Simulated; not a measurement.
A crystal relaxed with r2SCAN has space group P6_3/m (No. 176) and a = 8.077 Å, c = 4.510 Å.

```csv
atom,site,x,y,z
Xx,2c,0.3333,0.6667,0.2500
Br,6h,0.3880,0.3008,0.2500
```

With r2SCAN the valence top lies at Γ and the conduction bottom at A, 3.54 eV higher; the smallest vertical gap, at Γ, is 3.57 eV. A second conduction valley, at Γ, lies only 24 meV higher, so their order isn't settled. HSE06 gives a direct gap of 4.63 eV at Γ. Meshes: r2SCAN 6×6×6, HSE06 3×3×4. r2SCAN's ε∞ is 4.0 along x and y, 4.4 along z.

Task: Which element is Xx?
A. La
B. Y
C. Sc
D. Lu

Result: A. Xx is La: an 8-atom cell of LaBr3 started from a crystallographic database. La is surrounded by 9 Br at 3.10–3.20 Å; Br is surrounded by 3 La at 3.10–3.20 Å.

(Simulation; spin polarisation is off.)

The runs are scalar-relativistic, without spin-orbit coupling.

The meshes of the hybrids are coarse, so their gaps aren't converged to the digits shown.

For a response run the program warns that the ground state's bands aren't all converged, so ε∞ carries an extra error.

Run times: 7 timed runs behind this (inputs of 8 atoms) took 13 s to 2 min of wall time each (median 40 s), on 2 threads of AMD EPYC 7R13 (Zen 3), plus one NVIDIA H100 GPU for 3 of the runs. The hosts were shared, so the times are rough. The program was a development build.
